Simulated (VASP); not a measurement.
# RbCl (Pm-3m) in VASP: settings compared

Aim: see how the results for RbCl move with the level of theory and the settings. Levels: r2SCAN, PBEsol. Tasks: single point.

All numbers are computed with VASP 6.6.1; they aren't measurements. Logs are shortened: lines on timing, memory, paths and dates and some standing lists are left out, and cuts for length are marked.

**1. The structure**

The structure is cubic, space group Pm-3m (No. 221). Conventional cell: a = 3.936 Å, b = 3.936 Å, c = 3.936 Å, α = 90.00°, β = 90.00°, γ = 90.00°. Around Rb (site symmetry m-3m) lie 8 Cl at 3.41 Å. Around Cl (site symmetry m-3m) lie 8 Rb at 3.41 Å.

Measurements of this composition are mostly on another form, of space group No. 225.

**2. Single point, r2SCAN**

Input file POSCAR:

```
RbCl
1.0
    3.9359705100      0.0000000000      0.0000000000
    0.0000000000      3.9359705100      0.0000000000
    0.0000000000      0.0000000000      3.9359705100
Rb Cl
1 1
Direct
    0.0000000000      0.0000000000      0.0000000000
    0.5000000000      0.5000000000      0.5000000000
```

Input file INCAR.step1:

```
  ALGO = Normal
  EDIFF = 1E-4
  ENCUT = 520
  GGA = PE
  ISMEAR = -1
  LASPH = T
  LCHARG = F
  LREAL = F
  LWAVE = T
  NBANDS = 15
  NELM = 100
  PREC = Accurate
  SIGMA = 0.03
```

Input file INCAR.step2:

```
  ALGO = Normal
  EDIFF = 1E-6
  ENCUT = 520
  ISIF = 2
  ISMEAR = -1
  ISTART = 1
  LASPH = T
  LCHARG = T
  LELF = T
  LMIXTAU = T
  LREAL = F
  LVHAR = T
  LWAVE = F
  METAGGA = R2SCAN
  NBANDS = 15
  NELM = 100
  PREC = Accurate
  SIGMA = 0.03
```

Input file KPOINTS:

```
k-points
0
Gamma
  6 6 6
```

Potentials or basis: VASP PAW PBE potentials, release 64 (Rb_sv, Cl).

The run is started by

```bash
$ cat potpaw_PBE.64/Rb_sv/POTCAR potpaw_PBE.64/Cl/POTCAR > POTCAR
$ cp INCAR.step1 INCAR
$ mpirun -np 1 vasp_std > vasp.out
$ cp INCAR.step2 INCAR
$ mpirun -np 1 vasp_std > vasp.out
```

OUTCAR:

```text
EDIFF = 1E-6
   ENCUT = 520
   ISIF = 2
   ISMEAR = -1
   ISTART = 1
   LASPH = T
   LREAL = F
   METAGGA = R2SCAN
   NELM = 100
   PREC = Accurate

 ion  position               nearest neighbor table
   1  0.000  0.000  0.000-   2 3.41   2 3.41   2 3.41   2 3.41   2 3.41   2 3.41   2 3.41   2 3.41

   2  0.500  0.500  0.500-   1 3.41   1 3.41   1 3.41   1 3.41   1 3.41   1 3.41   1 3.41   1 3.41

  LATTYP: Found a simple cubic cell.
 ALAT       =     3.9359705100

  Lattice vectors:

 A1 = (   3.9359705100,   0.0000000000,   0.0000000000)
 A2 = (   0.0000000000,   3.9359705100,   0.0000000000)
 A3 = (   0.0000000000,   0.0000000000,   3.9359705100)

Analysis of symmetry for initial positions (statically):
=====================================================================
 Subroutine PRICEL returns:
 Original cell was already a primitive cell.

 Routine SETGRP: Setting up the symmetry group for a
 simple cubic supercell.

 Subroutine GETGRP returns: Found 48 space group operations
 (whereof 48 operations were pure point group operations)
 out of a pool of 48 trial point group operations.

The static configuration has the point symmetry O_h .

Analysis of symmetry for dynamics (positions and initial velocities):
=====================================================================
 Subroutine PRICEL returns:
 Original cell was already a primitive cell.

 Routine SETGRP: Setting up the symmetry group for a
 simple cubic supercell.

 Subroutine GETGRP returns: Found 48 space group operations
 (whereof 48 operations were pure point group operations)
 out of a pool of 48 trial point group operations.

The dynamic configuration has the point symmetry O_h .

 Subroutine INISYM returns: Found 48 space group operations
 (whereof 48 operations are pure point group operations),
 and found     1 'primitive' translations

----------------------------------------------------------------------------------------

                                     Primitive cell

  volume of cell :      60.9755

  direct lattice vectors                    reciprocal lattice vectors
     3.935970510  0.000000000  0.000000000     0.254066944  0.000000000  0.000000000
     0.000000000  3.935970510  0.000000000     0.000000000  0.254066944  0.000000000
     0.000000000  0.000000000  3.935970510     0.000000000  0.000000000  0.254066944

  length of vectors
     3.935970510  3.935970510  3.935970510     0.254066944  0.254066944  0.254066944

  position of ions in fractional coordinates (direct lattice)
[... 84 lines left out ...]
   PSTRESS=    0.0 pullay stress
   NELECT =      16.0000    total number of electrons
   NUPDOWN=      -1.0000    fix difference up-down
   EMIN   =  10.00;   EMAX   =-10.00  energy-range for DOS
   EFERMI =   0.00;   METHOD = LEGACY
   ISMEAR =    -1;   SIGMA  =   0.03  broadening in eV -4-tet -1-fermi 0-gaus
   EFERMI_NEDOS =   21; number of points for ismear=-14 and -15
   IALGO  =     38    algorithm
   IMIX   =      4    mixing-type and parameters
     AMIX     =   0.40;   BMIX     =  1.00
     AMIX_MAG =   1.60;   BMIX_MAG =  1.00
  volume/ion in A,a.u.               =      30.49       205.74
  Fermi-wavevector in a.u.,A,eV,Ry     =   1.048085  1.980593 14.945745  1.098481
  Thomas-Fermi vector in A             =   2.182992
   LORBIT       =      0    0 simple, 1 ext, 2 COOP (PROOUT), +10 PAW based schemes
   METAGGA = R2SCAN    functional components
   LHFCALC =     F    Hartree Fock is set to
   AEXX    =    0.0000 exact exchange contribution
   IVDW    =     0    specifies the selected vdW correction
   LEPSILON=     F    determine dielectric tensor
   LRPA    =     F    only Hartree local field effects (RPA)
 non-spin polarized calculation
  energy-cutoff  :      520.00
  volume of cell :       60.98
 maximum number of plane-waves:      1662
 NGX is ok and might be reduce to    30
   NGX = 15   NGY = 15   NGZ = 15

 number of electron      15.9999996 magnetization

 Free energy of the ion-electron system (eV)
  ---------------------------------------------------
  ext. energy  EPLUGINS =         0.00000000
  ---------------------------------------------------
  free energy    TOTEN  =       -24.34312478 eV

  energy without entropy =      -24.34312478  energy(sigma->0) =      -24.34312478

 E-fermi :  -0.5371     XC(G=0):  -8.5936

 val. band max:       -1.1457245675   @ k =   0.5000   0.5000   0.0000
 cond. band min:       4.6058932660   @ k =   0.0000   0.0000   0.0000
 fundamental gap:      5.7516178335
 Fermi energy:        -0.5370595429

 k-point     1 :       0.0000    0.0000    0.0000
  band No.  band energies     occupation
      1     -26.4512      2.00000
      2     -14.0921      2.00000
      3      -9.8227      2.00000
      4      -9.8227      2.00000
      5      -9.8227      2.00000
      6      -1.2386      2.00000
      7      -1.2386      2.00000
      8      -1.2386      2.00000
      9       4.6059      0.00000
     10       5.6523      0.00000
     11       5.6523      0.00000
     12      10.6597      0.00000
     13      10.6597      0.00000
     14      10.6597      0.00000
[... 329 lines left out ...]
      2     -13.7767      2.00000
      3     -10.1439      2.00000
      4     -10.1439      2.00000
      5     -10.1439      2.00000
      6      -2.3693      2.00000
      7      -2.3693      2.00000
      8      -2.3693      2.00000
      9       9.2555      0.00000
     10       9.2555      0.00000
     11       9.2555      0.00000
     12       9.4119      0.00000
     13       9.4119      0.00000
     14       9.4119      0.00000
     15      13.0605      0.00000

------------------------ aborting loop because EDIFF is reached ----------------------------------------

  FORCE on cell =-STRESS in cart. coord.  units (eV):
  Direction    XX          YY          ZZ          XY          YZ          ZX
  --------------------------------------------------------------------------------------
  -------------------------------------------------------------------------------------
  Total       -0.0206313     -0.0206313     -0.0206313      0.0000000      0.0000000     -0.0000000
  in kB       -0.5421015     -0.5421015     -0.5421015      0.0000000      0.0000000     -0.0000000
  external PRESSURE =      -0.5421015 kB  Pullay stress =       0.0000000 kB

 VOLUME and BASIS-vectors are now :
 -----------------------------------------------------------------------------
  energy-cutoff  :      520.00
  volume of cell :       60.98
      direct lattice vectors                 reciprocal lattice vectors
     3.935970510  0.000000000  0.000000000     0.254066944  0.000000000  0.000000000
     0.000000000  3.935970510  0.000000000     0.000000000  0.254066944  0.000000000
     0.000000000  0.000000000  3.935970510     0.000000000  0.000000000  0.254066944

 POSITION                                       TOTAL-FORCE (eV/Angst)
 -----------------------------------------------------------------------------------
      0.00000      0.00000      0.00000         0.000000      0.000000      0.000000
      1.96799      1.96799      1.96799         0.000000      0.000000      0.000000
 -----------------------------------------------------------------------------------
    total drift:                                0.000000      0.000000     -0.000000

  FREE ENERGIE OF THE ION-ELECTRON SYSTEM (eV)
  ---------------------------------------------------
  free  energy   TOTEN  =       -24.3431247802 eV

  energy  without entropy=      -24.3431247801  energy(sigma->0) =      -24.34312478
```

OSZICAR.step1:

```text
N       E                     dE             d eps       ncg     rms          rms(c)
DAV:   1     0.764922222998E+02    0.76492E+02   -0.69965E+03   600   0.940E+02
DAV:   2    -0.220795678074E+01   -0.78700E+02   -0.74323E+02   852   0.173E+02
DAV:   3    -0.677079340313E+01   -0.45628E+01   -0.45474E+01   775   0.415E+01
DAV:   4    -0.690698538000E+01   -0.13619E+00   -0.13618E+00   878   0.672E+00
DAV:   5    -0.690786651214E+01   -0.88113E-03   -0.88113E-03   832   0.514E-01    0.297E+00
DAV:   6    -0.658178697717E+01    0.32608E+00   -0.35178E-01   726   0.333E+00    0.229E+00
DAV:   7    -0.654221126255E+01    0.39576E-01   -0.10521E-01   761   0.195E+00    0.141E+00
DAV:   8    -0.654380218202E+01   -0.15909E-02   -0.16393E-02   797   0.839E-01    0.238E-01
DAV:   9    -0.654364375714E+01    0.15842E-03   -0.10712E-03   789   0.189E-01    0.107E-01
DAV:  10    -0.654385874675E+01   -0.21499E-03   -0.34298E-04   663   0.133E-01    0.147E-02
DAV:  11    -0.654385937259E+01   -0.62584E-06   -0.81505E-06   461   0.216E-02
   1 F= -.65438594E+01 E0= -.65438594E+01  d E =-.375397E-10
```

Wall time 42 s (1 thread of Intel Xeon 6975P-C (Granite Rapids), shared host); peak memory 0.17 GiB.

What came out:

| Property | Result |
| --- | --- |
| Free energy | -24.3431 eV |
| Pressure | -0.1 GPa |
| Band gap on the k mesh | 5.75 eV, indirect (least direct gap 5.84 eV) |

Caveat: the PAW data sets were made with another functional, which shifts forces and pressure a little.

**3. Single point, PBEsol**

Input file INCAR:

```
ALGO = Normal
EDIFF = 1E-6
ENCUT = 520
GGA = PS
ISIF = 2
ISMEAR = -1
LASPH = True
LCHARG = False
LREAL = False
LWAVE = False
NBANDS = 15
NELM = 100
PREC = Accurate
SIGMA = 0.03
```

KPOINTS is that of step 2.

POSCAR is that of step 2.

Potentials or basis: VASP PAW PBE potentials, release 64 (Rb_sv, Cl).

The run is started by

```bash
$ cat potpaw_PBE.64/Rb_sv/POTCAR potpaw_PBE.64/Cl/POTCAR > POTCAR
$ mpirun -np 1 vasp_std > vasp.out
```

Run time: 9.2 s. Hardware: 1 thread of AMD EPYC 9R14 (Zen 4), shared host; peak memory 0.14 GiB.

The run converged. Its results:

```yaml
Free_energy: -6.8223 eV
Pressure: -0.7 GPa
Band_gap_on_the_k_mesh: 4.77 eV, indirect (least direct gap 4.87 eV)
```

Levels at points of the mesh, in eV from the valence-band top:
```
           k point  band 6  band 7  band 8  band 9  band 10  band 11
(0.00, 0.00, 0.00)   -0.10   -0.10   -0.10    4.77     6.11     6.11
(0.50, 0.00, 0.00)   -1.57   -0.21   -0.21    7.47     8.01     8.16
(0.50, 0.50, 0.00)   -0.85   -0.85    0.00    6.06     6.79     8.78
(0.50, 0.50, 0.50)   -1.25   -1.25   -1.25    9.53     9.53     9.53
```

Caveat: the PAW data sets were made with another functional, which shifts forces and pressure a little. A k mesh can miss the band edges.
